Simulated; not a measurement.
# BiBrO (P4/nmm): settings compared

Aim: see how the results for BiBrO move with the level of theory and the settings. Levels: PBE, PBE+D3(BJ), PBE+D4. Tasks: single point, relaxation of cell and atoms.

All numbers are computed with an electronic-structure code; they aren't measurements. Logs are shortened: lines on timing, memory, paths and dates and some standing lists are left out, and cuts for length are marked.

### 1 The structure

Symmetry: P4/nmm, No. 129, tetragonal system. Conventional cell: a = 3.916 Å, b = 3.916 Å, c = 8.077 Å, α = 90.00°, β = 90.00°, γ = 90.00°. Bi (site symmetry 4mm) has 4 O at 2.32 Å as nearest neighbours. Br (site symmetry 4mm) is surrounded by 4 Bi at 3.18 Å and 4 O at 3.42 Å. O (site symmetry -4m2) has 4 Bi at 2.32 Å as nearest neighbours.

### 2 Single point, PBE

input.yaml

```yaml
crystal:
  lattice:
    - [3.916, 0.0, 0.0]
    - [0.0, 3.916, 0.0]
    - [0.0, 0.0, 8.077]
  atoms:
    - { symbol: Bi, position: [0.5, 0.0, 0.846] }
    - { symbol: Bi, position: [0.0, 0.5, 0.154] }
    - { symbol: Br, position: [0.5, 0.0, 0.347] }
    - { symbol: Br, position: [0.0, 0.5, 0.653] }
    - { symbol: O, position: [0.5, 0.5, 0.0] }
    - { symbol: O, position: [0.0, 0.0, 0.0] }
hamiltonian:
  xc: pbe
  pseudopotentials: { kind: paw }
kpoints:
  mp_grid: { grid: [7, 7, 4] }
scf:
  occupations: { method: gaussian, width: 0.013 }
output:
  forces: true
  stress: true
  eigenvalues: true
```

Potentials or basis: built-in PAW.

The run is started by

```sh
> dft run input.yaml --threads 2 --pin off --max-ram 5632MiB --backend cpu --events-out ev --progress --plain --runs-dir out
```

Log:

```text
Warning: RAYON_NUM_THREADS=2 ignored (pool sized by the plan → 2); use --threads N
Engine: dft, x86_64-unknown-linux-gnu
Pseudopotentials: kind: paw
Pseudopotential: Bi, paw, valence charge 15, recommended cutoff 420 eV (normal), Bi.paw
Pseudopotential: Br, paw, valence charge 7, recommended cutoff 420 eV (normal), Br.paw
Pseudopotential: O, paw, valence charge 6, recommended cutoff 420 eV (normal), O.paw
Functional definition: PBE
  parameter kappa = 0.804
  parameter beta = 0.06672455060314922
  exchange = pbe_x(kappa = kappa, mu = beta*pi^2/3)
  correlation = pbe_c(beta = beta)
Crystal: 6 atoms, lattice volume = 123.861 Å³
Basis set: ecut = 420 eV, 2419 PW (Γ), exchange–correlation on 54×54×108 points (8 copies of the dense FFT grid, shifted against one another)
Bands: 34, of which v1, the nominal top of the filled ones, is band 28 counted from 1 (27 counted from 0)
Symmetry: 16 space group operations
Space group: P4/nmm (ITA 129), of the structure as read, at distance tolerance 5.0e-5 Å
k-points: 30 of 196
Non-local potential: Bi, projectors of the file, l = 0: 2, l = 1: 2, l = 2: 2, l = 3: 2
Non-local potential: Br, projectors of the file, l = 0: 2, l = 1: 2, l = 2: 2
Non-local potential: O, projectors of the file, l = 0: 2, l = 1: 2, l = 2: 1
PAW form: soft (Blöchl's): semilocal exchange-correlation on the pseudo side does not see the compensation charge
PAW one-centre angular grid: Bi, 590 points (default); XC on 64 Gauss nodes
PAW one-centre angular grid: Br, 110 points (default); XC on 64 Gauss nodes
PAW one-centre angular grid: O, 110 points (default); XC on 64 Gauss nodes
Initial density: superposition of atomic densities (neutral atoms: chi_scale 0, normalization atom), corrected by the library's trained network
Initial wavefunctions: pseudopotential atomic-orbital guess
Functional: x = pbe(κ = 0.804, μ = 0.2195149727645171), c = pbe(β = 0.06672455060314922)
SCF iter   1: F=—  HF=-31496.004769 eV  |F-HF|=—  |Δ(HF+E_count)|=         —  Δρ=1.42e-3  dr2=2.63e-3  ethr=1.77e-3  ⟨swp⟩=7.4  Hψ=4857  notcnv=0
preconditioner: auto → Resta (q_TF=auto, 2.390 Å⁻¹)  ε∞=3.3  [insulator: Δε(μ)=2.165 eV  Ē_g=16.484 eV  σ=0.013 eV  W_gap=1.00  n_scr=30 (ndim 8)  ℏωp=25.0 eV  f_vac=0.002  D(μ)=0.00/eV (n_scr^D=0)  ε∞_Penn≈3.3]
SCF iter   2: F=—  HF=-31496.004275 eV  |F-HF|=—  |Δ(HF+E_count)|=   4.93e-4  Δρ=8.15e-4  dr2=1.18e-3  ethr=4.69e-6  ⟨swp⟩=3.0  Hψ=2599  notcnv=0  defer=51
SCF iter   3: F=—  HF=-31496.004729 eV  |F-HF|=—  |Δ(HF+E_count)|=   4.53e-4  Δρ=3.54e-4  dr2=1.57e-4  ethr=2.11e-6  ⟨swp⟩=2.6  Hψ=1780  notcnv=0  defer=21
automatic band count: iteration 3 solves 33 bands in place of 34: the levels show a gap, and the empty bands left out lie too high to hold charge; the band table lists the bands solved (type scf.n_extra_bands for more)
SCF iter   4: F=—  HF=-31496.004695 eV  |F-HF|=—  |Δ(HF+E_count)|=   3.35e-5  Δρ=1.20e-4  dr2=1.66e-5  ethr=2.80e-7  ⟨swp⟩=2.8  Hψ=1790  notcnv=0  defer=21
SCF iter   5: F=—  HF=-31496.004679 eV  |F-HF|=—  |Δ(HF+E_count)|=   1.58e-5  Δρ=1.39e-5  dr2=2.06e-7  ethr=2.96e-8  ⟨swp⟩=3.0  Hψ=1889  notcnv=0  defer=21
SCF iter   6: F=-31496.004679 eV  HF=-31496.004679 eV  |F-HF|=3.01e-9  |Δ(HF+E_count)|=   1.80e-7  Δρ=2.38e-6  dr2=1.44e-8  ethr=1.79e-10  ⟨swp⟩=9.2  Hψ=4707  notcnv=0
SCF 1 converged in 6 iterations: F = -31496.004679 eV  dr2 = 1.44e-8
SCF converged after 6 iterations
Free energy (F): -31496.004679 eV
Harris-Foulkes:  -31496.004679 eV  (|F-HF|=3.01e-9)
Internal energy: -31496.004679 eV  (E = F + TS)
E sigma→0 (E₀):  -31496.004679 eV
Fermi energy:    8.721762 eV
--- Per-component energies (eV) ---
  E_band       = -223.176804
  E_kinetic    = 1220.649516
  E_local      = -5442.229186  (includes V_loc(G=0)·N_el)
  E_nonlocal   = 1365.854611
  E_hartree    = 1993.847852
  E_xc         = -982.150879
  E_vxc        = -687.459549  (∫ρ·V_xc dr)
  E_paw        = -26135.550642  (= ΣΔE_a)
  E_vpaw       = -667.694604  (= ΣTr[D̂ρ^β])
  E_aug_tail   = 0.004049  (compensation charges beyond the density's cutoff)
  E_ewald      = -3516.430001
  E_smearing   = -0.000000  (= −TS)
  E_closure    = 0.000000  (closes the sum)
  Σ components = -31496.004679   (vs F -31496.004679, Δ=0.00e0)
--- Forces (eV/Å), atoms counted from 1 ---
  atom   1  Bi    -0.00000000     0.00000000    -0.40873175
  atom   2  Bi     0.00000000     0.00000000     0.40873175
  atom   3  Br     0.00000000     0.00000000    -0.01327295
  atom   4  Br    -0.00000000     0.00000000     0.01327295
  atom   5  O     -0.00000000     0.00000000     0.00000000
  atom   6  O      0.00000000     0.00000000    -0.00000000
  max |Σ_I F_I| component: 1.39e-16 eV/Å
--- Stress (GPa, compression-positive) ---
        4.002293       0.000000      -0.000000
        0.000000       4.002293       0.000000
       -0.000000       0.000000       3.868863
  P = ⅓ Tr σ = 3.9578 GPa (39.578 kbar)
--- Band table (eV; the first three rows and the last of 30) ---
  k-point 0: bands = ["-14.6348", "-14.4369", "-14.4369", "-14.4281", "-14.4243", "-14.3952", "-14.3753", "-14.3660", "-14.3660", "-14.3467", "-11.0695", "-8.5714", "-6.0562", "-5.8356", "-1.9273", "0.3539", "2.8633", "2.8633", "5.6516", "5.8036", "5.8036", "5.9002", "6.4945", "6.5539", "6.5539", "6.8244", "6.8244", "6.9304", "10.0054", "10.9295", "12.5988", "12.5988", "14.2604"]
  k-point 1: bands = ["-14.6348", "-14.4369", "-14.4369", "-14.4281", "-14.4244", "-14.3952", "-14.3753", "-14.3661", "-14.3661", "-14.3467", "-11.0689", "-8.5714", "-6.1550", "-5.7253", "-1.9335", "0.3303", "2.8682", "2.8682", "5.6512", "5.7715", "5.7751", "5.7751", "6.4253", "6.4253", "6.5845", "7.0035", "7.0035", "7.1902", "9.8812", "10.5826", "12.5129", "12.5129", "14.3000"]
  k-point 2: bands = ["-14.6347", "-14.4369", "-14.4369", "-14.4281", "-14.4244", "-14.3951", "-14.3753", "-14.3661", "-14.3661", "-14.3467", "-11.0682", "-8.5714", "-6.2179", "-5.6507", "-1.9399", "0.3069", "2.8733", "2.8733", "5.6510", "5.6753", "5.7452", "5.7452", "6.3572", "6.3572", "6.6783", "7.1244", "7.1244", "7.4412", "9.8106", "10.1786", "12.4304", "12.4304", "14.3356"]
  k-point 29: bands = ["-14.6201", "-14.6118", "-14.4106", "-14.4079", "-14.3704", "-14.3694", "-14.3645", "-14.3644", "-14.3603", "-14.3560", "-9.4750", "-9.3306", "-5.4248", "-5.3962", "-2.4552", "-2.3040", "2.8423", "3.0692", "4.2030", "4.7817", "5.2537", "5.5568", "5.6233", "5.7377", "6.4630", "6.5639", "6.6309", "6.6383", "11.2754", "11.8048", "12.8507", "13.2490", "13.3387"]
```

Wall time 1.4 s (2 threads of AMD EPYC 9R45 (Zen 5), shared host); peak memory 0.49 GiB.

Results:

```
Free energy            : -31496.0047 eV
Pressure               : 4.0 GPa
Largest force          : 0.409 eV/Å
Band gap on the k mesh : 2.18 eV, indirect (least direct gap 2.37 eV)
```

Forces on the atoms (eV/Å):
```
Bi   0.000  0.000 -0.409
Bi   0.000  0.000  0.409
Br   0.000  0.000 -0.013
Br   0.000  0.000  0.013
O    0.000  0.000  0.000
O    0.000  0.000  0.000
```

Levels at points of the mesh, in eV from the valence-band top:
| k point | band 26 | band 27 | band 28 | band 29 | band 30 | band 31 |
| --- | --- | --- | --- | --- | --- | --- |
| (0.00, 0.00, 0.00) | -0.81 | -0.81 | -0.70 | 2.37 | 3.30 | 4.97 |
| (0.00, 0.00, -0.50) | -0.51 | -0.51 | -0.19 | 2.18 | 2.55 | 4.80 |

Caveat: odd divisions of the mesh miss points on the zone boundary, where band edges often lie, so the gap on the mesh can be too wide; spin-orbit coupling is left out, which as a rule narrows the gap of such compounds by several tenths of an eV.

### 3 Single point, PBE

input.yaml, as its differences from that of step 2:

```diff
@@ -18,3 +18,3 @@
 scf:
-  occupations: { method: gaussian, width: 0.013 }
+  occupations: { method: gaussian, width: 0.014 }
 output:
```

Potentials or basis: built-in PAW.

The run is started by

```sh
> dft run input.yaml --threads 2 --pin off --max-ram 5632MiB --backend cpu --events-out ev --progress --plain --runs-dir out
```

Run time: 1.4 s. Hardware: 2 threads of AMD EPYC 9R45 (Zen 5), shared host; peak memory 0.49 GiB.

It converged, with:

```
Free energy            : -31496.0047 eV
Pressure               : 4.0 GPa
Largest force          : 0.409 eV/Å
Band gap on the k mesh : 2.18 eV, indirect (least direct gap 2.37 eV)
```

Forces in eV/Å, atoms in the order of the input:
```
Bi   0.000  0.000 -0.409
Bi   0.000  0.000  0.409
Br   0.000  0.000 -0.013
Br   0.000  0.000  0.013
O    0.000  0.000  0.000
O    0.000  0.000  0.000
```

Stress tensor (GPa, compression positive):
```
4.00 0.00 0.00
0.00 4.00 0.00
0.00 0.00 3.87
```

Levels at points of the mesh, in eV from the valence-band top:
```
            k point  band 25  band 26  band 27  band 28  band 29  band 30  band 31  band 32
 (0.00, 0.00, 0.00)    -1.08    -0.81    -0.81    -0.70     2.37     3.30     4.97     4.97
(0.00, 0.00, -0.50)    -0.95    -0.51    -0.51    -0.19     2.18     2.55     4.80     4.80
```

Caveat: odd divisions of the mesh miss points on the zone boundary, where band edges often lie, so the gap on the mesh can be too wide; spin-orbit coupling is left out, which as a rule narrows the gap of such compounds by several tenths of an eV. A hybrid or GW would open this gap; PBE tends to underestimate it.

### 4 Relaxation of cell and atoms, PBE+D3(BJ)

input.yaml, as its differences from that of step 3:

```diff
@@ -15,2 +15,3 @@
   pseudopotentials: { kind: paw }
+  dispersion: d3bj
 kpoints:
@@ -18,3 +19,3 @@
 scf:
-  occupations: { method: gaussian, width: 0.014 }
+  occupations: { method: fermi_dirac, width: 0.05 }
 output:
@@ -22,2 +23,5 @@
   stress: true
-  eigenvalues: true
+relax:
+  f_tol: 0.01
+  max_steps: 40
+  cell: { stress_tol: 0.05 }
```

The run is started by

```sh
> dft run input.yaml --threads 2 --pin off --max-ram 5632MiB --backend cpu --events-out ev --progress --plain --runs-dir out
```

It took 11 s on 2 threads of AMD EPYC 9R45 (Zen 5), shared host; peak memory 0.52 GiB.

Results (log left out):

```
Free energy                            : -31497.8585 eV
Relaxed volume                         : 21.00 Å³/atom
Relaxed cell                           : a = 3.935 Å, b = 3.935 Å, c = 8.136 Å, α = 90.00°, β = 90.00°, γ = 90.00°
Space group after relaxing (to 0.05 Å) : P4/nmm (No. 129)
Energy gained by relaxing              : 2.4 meV/atom
Ionic steps                            : 8
Pressure after relaxing                : 0.0 GPa
Band gap on the k mesh                 : 2.18 eV
```

The path:
| step | energy change (eV) | largest force (eV/Å) | volume (Å³) |
| --- | --- | --- | --- |
| 1 | 0.0000 | 0.4014 | 123.86 |
| 2 | -0.0021 | 0.3805 | 126.07 |
| 3 | -0.0107 | 0.0226 | 125.96 |
| 4 | -0.0115 | 0.0015 | 125.66 |
| 5 | -0.0114 | 0.0012 | 125.72 |
| 6 | -0.0142 | 0.0013 | 125.72 |
| 7 | -0.0139 | 0.0009 | 125.98 |
| 8 | -0.0142 | 0.0009 | 125.98 |

Final structure:
```yaml
crystal:
  lattice:
    - [3.93494, 0.00000, 0.00000]
    - [0.00000, 3.93494, 0.00000]
    - [0.00000, 0.00000, 8.13617]
  atoms:
    - { symbol: Bi, position: [0.50000, 0.00000, 0.84490] }
    - { symbol: Bi, position: [0.00000, 0.50000, 0.15510] }
    - { symbol: Br, position: [0.50000, 0.00000, 0.34537] }
    - { symbol: Br, position: [0.00000, 0.50000, 0.65463] }
    - { symbol: O, position: [0.50000, 0.50000, 0.00000] }
    - { symbol: O, position: [0.00000, 0.00000, 0.00000] }
```

Caveat: odd divisions of the mesh miss points on the zone boundary, where band edges often lie, so the gap on the mesh can be too wide; the plane-wave basis is chosen anew once the cell has moved, so the energies of steps on either side of that aren't comparable; spin-orbit coupling is left out, which as a rule narrows the gap of such compounds by several tenths of an eV. Expect the measured gap to be larger: semilocal functionals such as PBE lack the derivative discontinuity.

### 5 Relaxation of cell and atoms, PBE+D4

input.yaml, as its differences from that of step 4:

```diff
@@ -15,3 +15,3 @@
   pseudopotentials: { kind: paw }
-  dispersion: d3bj
+  dispersion: d4
 kpoints:
```

The run is started by

```sh
> dft run input.yaml --threads 2 --pin off --max-ram 5632MiB --backend cpu --events-out ev --progress --plain --runs-dir out
```

Run time: 11 s. Hardware: 2 threads of AMD EPYC 9R45 (Zen 5), shared host; peak memory 0.53 GiB.

The run converged. Its results:

```yaml
Free_energy: -31498.1141 eV
Relaxed_volume: 20.98 Å³/atom
Relaxed_cell: a = 3.933 Å, b = 3.933 Å, c = 8.136 Å, α = 90.00°, β = 90.00°, γ = 90.00°
Space_group_after_relaxing_to_0.05_Å: P4/nmm (No. 129)
Energy_gained_by_relaxing: 2.1 meV/atom
Ionic_steps: 8
Pressure_after_relaxing: 0.0 GPa
Band_gap_on_the_k_mesh: 2.18 eV
```

The path:
| step | energy change (eV) | largest force (eV/Å) | volume (Å³) |
| --- | --- | --- | --- |
| 1 | 0.0000 | 0.3803 | 123.86 |
| 2 | -0.0016 | 0.3648 | 125.89 |
| 3 | -0.0094 | 0.0170 | 125.81 |
| 4 | -0.0100 | 0.0026 | 125.57 |
| 5 | -0.0099 | 0.0012 | 125.62 |
| 6 | -0.0125 | 0.0014 | 125.62 |
| 7 | -0.0123 | 0.0006 | 125.86 |
| 8 | -0.0126 | 0.0006 | 125.86 |

Final structure:
```cif
data_structure
_symmetry_space_group_name_H-M 'P 1'
_symmetry_Int_Tables_number 1
_cell_length_a 3.9331
_cell_length_b 3.9331
_cell_length_c 8.1359
_cell_angle_alpha 90.000
_cell_angle_beta 90.000
_cell_angle_gamma 90.000
_cell_volume 125.86
loop_
_atom_site_label
_atom_site_type_symbol
_atom_site_fract_x
_atom_site_fract_y
_atom_site_fract_z
_atom_site_occupancy
Bi1 Bi 0.50000 0.00000 0.84499 1
Bi2 Bi 0.00000 0.50000 0.15501 1
Br1 Br 0.50000 0.00000 0.34526 1
Br2 Br 0.00000 0.50000 0.65474 1
O1 O 0.50000 0.50000 0.00000 1
O2 O 0.00000 0.00000 0.00000 1
```

Caveat: odd divisions of the mesh miss points on the zone boundary, where band edges often lie, so the gap on the mesh can be too wide; the plane-wave basis is chosen anew once the cell has moved, so the energies of steps on either side of that aren't comparable; spin-orbit coupling is left out, which as a rule narrows the gap of such compounds by several tenths of an eV.

### 6 Summary

| task | level | cell | smearing | gap on the mesh (eV) | pressure (GPa) | relaxed volume (Å³/atom) | largest force (eV/Å) |
| --- | --- | --- | --- | --- | --- | --- | --- |
| single point | PBE | as given | gaussian 0.013 eV | 2.18 | 4.0 | - | 0.41 |
| single point | PBE | as given | gaussian 0.014 eV | 2.18 | 4.0 | - | 0.41 |
| relaxation of cell and atoms | PBE+D3(BJ) | relaxed | fermi-dirac 0.05 eV | 2.18 | 0.0 | 21.00 | - |
| relaxation of cell and atoms | PBE+D4 | relaxed | fermi-dirac 0.05 eV | 2.18 | 0.0 | 20.98 | - |

Alike in all rows: potentials or basis built-in PAW; no spin polarisation; k mesh 7 × 7 × 4; cutoff (eV) 420.

Caveats: odd divisions of the mesh miss points on the zone boundary, where band edges often lie, so the gap on the mesh can be too wide; spin-orbit coupling is left out, which as a rule narrows the gap of such compounds by several tenths of an eV; the plane-wave basis is chosen anew once the cell has moved, so the energies of steps on either side of that aren't comparable (some runs).

Absolute energies hang on the potentials; compare differences alone.
